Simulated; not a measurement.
The system is YNi2B2C.

```
CELL_PARAMETERS angstrom
-1.77439 1.77439 5.18626
1.77439 -1.77439 5.18626
1.77439 1.77439 -5.18626
ATOMIC_POSITIONS crystal
Y 0.50000 0.50000 0.00000
Ni 0.25000 0.75000 0.50000
Ni 0.75000 0.25000 0.50000
C 0.00000 0.00000 0.00000
B 0.85610 0.85610 0.00000
B 0.14390 0.14390 0.00000
```

The cell is a database's computed one.

Base run:

```yaml
Program: an electronic-structure code
Functional: PBE
Potentials_or_basis: built-in PAW
Cutoff: "420 eV (not typed: the program's choice for these potentials)"
k_mesh: 9 × 9 × 9
Occupations: fermi-dirac, width 0.05 eV
Spin: collinear spin, ferromagnetic start
Starting_moments: "[0.0, 1.25, 1.25, 0.0, 0.0, 0.0] μB"
Fixed_moment: 2.5 μB
```

Its results: pressure 3.5 GPa; site moments Y +0.14; Ni +0.66; C +0.09; B +0.05 μB; largest force 0.872 eV/Å.

Problem. The run is repeated on the same cell with these changes: fixed moment from 2.5 μB to 2 μB; moments at the start from [0.0, 1.25, 1.25, 0.0, 0.0, 0.0] to [0.0, 1.0, 1.0, 0.0, 0.0, 0.0]. What comes out?

Solution. Pressure 2.4 GPa; site moments Y +0.11; Ni +0.54; C +0.07; B +0.04 μB; largest force 0.631 eV/Å.

Caveats: the total moment is fixed, so each spin has its own Fermi level; the thresholds are loose for stress.

Time and hardware: of two timed runs behind this (PBE single point; inputs of 6 atoms), the shorter took 19 s of wall time and the longer 20 s, on 2 threads of Intel Xeon Platinum 8259CL (Skylake/Cascade Lake). The hosts were shared, so the times are rough. The program was a development build.
